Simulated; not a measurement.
The system is YCo3B2.

```
CELL_PARAMETERS angstrom
5.03300 0.00000 0.00000
-2.51650 4.35871 0.00000
0.00000 0.00000 3.03800
ATOMIC_POSITIONS crystal
Y 0.00000 0.00000 0.00000
Co 0.00000 0.50000 0.50000
Co 0.50000 0.50000 0.50000
Co 0.50000 0.00000 0.50000
B 0.66667 0.33333 0.00000
B 0.33333 0.66667 0.00000
```

| Item | Value |
| --- | --- |
| Program | unnamed code |
| Task | single point |
| Functional | PBE |
| Potentials or basis | built-in PAW |
| Cutoff | 420 eV (not typed: the program's choice for these potentials) |
| k mesh | 6 × 6 × 9 |
| Occupations | fermi-dirac, width 0.05 eV |
| Spin | collinear spin, ferromagnetic start |
| Starting moments | [0.0, 2.0, 2.0, 2.0, 0.0, 0.0] μB |

On this cell: pressure -3.9 GPa; largest force under 0.003 eV/Å; net moment 0.19 μB per cell; site moments Y -0.01; Co +0.07; B -0.00 μB; band gap on the k mesh none (metal or under the smearing width).

The same run follows on a disturbed copy (atoms moved at random, drawn with an rms of 0.05 Å):

```
CELL_PARAMETERS angstrom
5.03300 0.00000 0.00000
-2.51650 4.35871 0.00000
0.00000 0.00000 3.03800
ATOMIC_POSITIONS crystal
Y 0.01709 0.00633 0.00665
Co 0.00117 0.50317 0.49959
Co 0.49283 0.49862 0.51256
Co 0.50048 0.00552 0.50854
B 0.67258 0.32881 0.99147
B 0.32544 0.64756 0.01086
```

Problem. What changes?

Solution. The energy (extrapolated to zero smearing) moves by +13.7 meV/atom; pressure -3.1 GPa; largest force 0.633 eV/Å; net moment 0.13 μB per cell; site moments Y -0.00; Co +0.03, +0.04, +0.07; B -0.00 μB; band gap on the k mesh none (metal or under the smearing width).

Forces on the atoms (eV/Å):
```
Y   -0.543 -0.321  0.003
Co  -0.181 -0.085  0.085
Co   0.545  0.258 -0.190
Co   0.317 -0.405 -0.188
B   -0.148  0.055  0.511
B    0.010  0.498 -0.220
```

Stress tensor (GPa, compression positive):
```
-3.05  0.00 -0.22
 0.00 -2.92  0.05
-0.22  0.05 -3.39
```

Caveats: the starting moments weren't kept.

Timing: of two timed runs behind this (PBE single point; inputs of 6 atoms), the shorter needed 25 s of wall time and the longer 4.7 min, on 2 threads of Arm Neoverse V2. Launch command: `dft run input.yaml --threads 2 --pin off --max-ram 5120MiB --backend cpu --events-out ev --progress --plain --runs-dir out`. The hosts were shared, so the times are rough. The program was a development build.
